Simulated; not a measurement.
Set up this calculation, as the native input.

```yaml
Task: density of states
Functional: PBE
Potentials_or_basis: built-in PAW
Cutoff: "420 eV (not typed: the program's choice for these potentials)"
k_mesh: 10 × 10 × 5
Occupations: fermi-dirac, width 0.05 eV
Spin: no spin polarisation
```

CuO:

```
Cu O
1.0
     2.34465   -1.71340    0.00000
     2.34465    1.71340    0.00000
    -0.86055    0.00000    5.05944
Cu O
2 2
Direct
  0.00320 0.49680 0.00000
  0.49680 0.00320 0.50000
  0.57140 0.40560 0.25370
  0.40560 0.57140 0.75370
```

The input as run:

input.yaml

```yaml
crystal:
  lattice:
    - [2.34464976, -1.71339982, 0.0]
    - [2.34464976, 1.71339982, 0.0]
    - [-0.86054991, 0.0, 5.05943948]
  atoms:
    - { symbol: Cu, position: [0.0032, 0.4968, 0.0] }
    - { symbol: Cu, position: [0.4968, 0.0032, 0.5] }
    - { symbol: O, position: [0.5714, 0.4056, 0.2537] }
    - { symbol: O, position: [0.4056, 0.5714, 0.7537] }
hamiltonian:
  xc: pbe
  pseudopotentials: { kind: paw }
kpoints:
  mp_grid: { grid: [10, 10, 5] }
scf:
  occupations: { method: fermi_dirac, width: 0.05 }
  n_extra_bands: 10
output:
  forces: true
  stress: true
  eigenvalues: true
  dos: { projected: false, de: 0.05, nscf_kmesh: { grid: [15, 15, 8] } }
  write_density: true
  write_potential: true
  elf: true
  volumetric_format: npy
```

Potentials or basis: built-in PAW.

Launch:

```sh
$ dft run input.yaml --threads 2 --pin off --max-ram 5632MiB --backend cpu --events-out ev --progress --plain --runs-dir out
```

It gave:

| Property | Result |
| --- | --- |
| Pressure | 5.7 GPa |
| Largest force | 0.759 eV/Å |
| Band gap on the k mesh | none (metal or under the smearing width) |
| Density of states at the Fermi level | 2.29 states/eV per cell |

Caveat: the pressure holds a Pulay correction of +0.7 GPa for the finite cutoff; the run has no spin polarisation; semilocal functionals often make such compounds metallic where correlation or magnetic order opens a gap, which also shifts bond lengths.

Wall time 29 s on 2 threads of Arm Neoverse V1, on a shared host, peak memory 0.64 GiB.
